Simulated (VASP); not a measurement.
NdBRh3:

```
Nd Rh B
1.0
     4.21000    0.00000    0.00000
     0.00000    4.21000    0.00000
     0.00000    0.00000    4.21000
Nd Rh B
1 3 1
Direct
  0.00000 0.00000 0.00000
  0.50000 0.50000 0.00000
  0.50000 0.00000 0.50000
  0.00000 0.50000 0.50000
  0.50000 0.50000 0.50000
```

```yaml
Program: VASP 6.6.1
Task: relaxation of cell and atoms
Functional: PBE
Potentials_or_basis: VASP PAW PBE potentials, release 64 (Nd_3, Rh_pv, B), 4f in core
Cutoff: 600 eV
k_mesh: 6 × 6 × 6
Occupations: fermi-dirac, width 0.05 eV
Spin: collinear spin, ferromagnetic start
Starting_moments: "[3.0, 0.6, 0.6, 0.6, 0.0] μB"
```

At the start: pressure 5.6 GPa; volume 14.92 Å³/atom.

Task: Where does the relaxation end?

Result: Over 3 steps the energy falls by 7.7 meV/atom and the volume is 15.39 Å³/atom (+3.1 %); space group Pm-3m (No. 221, to 0.05 Å); moment 0.00 μB per cell.

The path:
```csv
step,energy change (eV),largest force (eV/Å),pressure (GPa),volume (Å³)
1,0.0000,0.0000,5.58,74.62
2,0.0395,0.0000,-6.93,80.37
3,-0.0385,0.0000,-0.05,76.93
```

Final structure:
```
Nd Rh B
1.0
     4.25300    0.00000    0.00000
     0.00000    4.25300    0.00000
     0.00000    0.00000    4.25300
Nd Rh B
1 3 1
Direct
  0.00000 0.00000 0.00000
  0.50000 0.50000 0.00000
  0.50000 0.00000 0.50000
  0.00000 0.50000 0.50000
  0.50000 0.50000 0.50000
```

Caveat: the magnetic or orbital state may not be the lowest.

Timing: the PBE cell relaxation behind this (5 atoms in its input) needed 3.3 min of wall time on one MPI rank of Intel Xeon Platinum 8488C (Sapphire Rapids). Launch command: `mpirun -np 1 vasp_std > vasp.out`. The host was shared with other jobs.
